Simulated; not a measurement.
Input of a run:

The input input.yaml:

```yaml
crystal:
  lattice:
    - [-1.897, 1.897, 5.805]
    - [1.897, -1.897, 5.805]
    - [1.897, 1.897, -5.805]
  atoms:
    - { symbol: Sr, position: [0.0, 0.0, 0.0] }
    - { symbol: Co, position: [0.25, 0.75, 0.5] }
    - { symbol: Co, position: [0.75, 0.25, 0.5] }
    - { symbol: P, position: [0.6475, 0.6475, 0.0] }
    - { symbol: P, position: [0.3525, 0.3525, 0.0] }
hamiltonian:
  xc: pbe
  pseudopotentials: { kind: paw }
kpoints:
  mp_grid: { grid: [10, 10, 10] }
scf:
  occupations: { method: fermi_dirac, width: 0.05 }
output:
  forces: true
  stress: true
  eigenvalues: true
```

Potentials or basis: built-in PAW.

Launch:

```console
$ dft run input.yaml --threads 2 --pin off --max-ram 5632MiB --backend cpu --events-out ev --progress --plain --runs-dir out
```

Task: Estimate the pressure.

Result: -2.5 GPa.

Task: Estimate the largest force.

Result: 0.485 eV/Å.

Task: Estimate the band gap on the k mesh.

Result: None (metal or under the smearing width).

Stress tensor (GPa, compression positive):
```
-3.08  0.00  0.00
 0.00 -3.08  0.00
 0.00  0.00 -1.37
```

Spin polarisation is off, so any magnetic state and its effect on volume and gap are missing.

The PBE single point behind this (5 atoms in its input) needed 8.9 s of wall time on 2 threads of Arm Neoverse V2, with a peak memory of 0.5 GiB. The host was shared with other jobs. The program was a development build.
